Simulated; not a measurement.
# Ga on a Zr site in ZrSiO4, calculated

Level of theory: PBE, collinear spin where a state has unpaired electrons to hold, scalar-relativistic; plane waves to 420 eV (PAW set soft_2), k-mesh 2×2×2.

The relaxed host crystal (Kohn–Sham gap 4.59 eV over the whole zone):

```xyz
12
Lattice="-3.3388 3.3388 3.0117 3.3388 -3.3388 3.0117 3.3388 3.3388 -3.0117" Properties=species:S:1:pos:R:3 pbc="T T T"
Zr    0.0000    0.0000    0.0000
Zr    0.0000    3.3388    1.5059
Si    0.0000    0.0000    3.0117
Si    3.3388    0.0000    1.5059
O     3.3388    2.1117   -1.0862
O     4.5658    0.0000    0.4196
O     2.1117    0.0000    0.4196
O     0.0000    1.2271    1.9255
O     2.1117    3.3388    1.0862
O     3.3388    1.2271    2.5921
O     3.3388   -1.2271    2.5921
O     1.2271    0.0000    4.0980
```

Supercell of 36 atoms, rows of the matrix [[0,-1,-1],[-1,0,-1],[2,2,1]] times the cell vectors; Ga on a Zr site at (0.000, 0.000, 0.000) in fractions of the cell above. Atoms are relaxed at the host's cell; charged cells sit in a uniform background. The cell loses 1 of its 6 Zr, so this is a heavily doped crystal.

Question: How does the lattice relax around the defect, and where do the electrons go?

Answer: Distances from the Ga atom (Å), by shell of the perfect crystal:

```
shell  perfect crystal  charge 0  charge -1
  4 O             2.15      2.13       2.14
  4 O             2.28      2.32       2.32
 2 Si             3.01      2.99       2.99
```

| charge | moment of the cell (μB) | moment on Ga (μB) | gap of the cell on the mesh (eV) | carriers |
| --- | --- | --- | --- | --- |
| 0 | 0.25 | 0.00 | 0.00 | in a band of the host or near its edge |
| -1 | 0.00 | 0.00 | 3.35 | none in the bands |

On this mesh the host's own supercell has a gap of 4.62 eV.

At charge 0 a carrier lies in a band of the host or at its edge (levels aligned by the semicore states), so it isn't shown to be bound to the defect (semilocal functionals spread carriers too far and can miss a bound one), and no level is taken from that state.

No formation energy is given, since the neutral cell holds a carrier in a band.

Caveats: semilocal functionals make gaps too small, which shifts levels too; small supercell, so energies and levels can be off by tenths of an eV; the atoms kept the symmetry of the start, so a distorted state could lie lower.

Time and hardware: 6 of the runs behind this needed 3.4 to 68 s of wall time each (median 16 s), on 8 threads of Arm Neoverse V2. Of these: PBE single point (36 atoms), 3.4 s; PBE cell relaxation (12 atoms), 21 s; PBE relaxation (2 runs, 36 atoms), 11 to 50 s each; PBE phonon run, 68 s. Launch command: `dft run input.yaml --threads 8 --pin off --max-ram 16384MiB --backend cpu --events-out ev --progress --plain --runs-dir out`. The times give a sense of scale, and aren't a controlled comparison. The machines were shared with other jobs. The program was a development build.
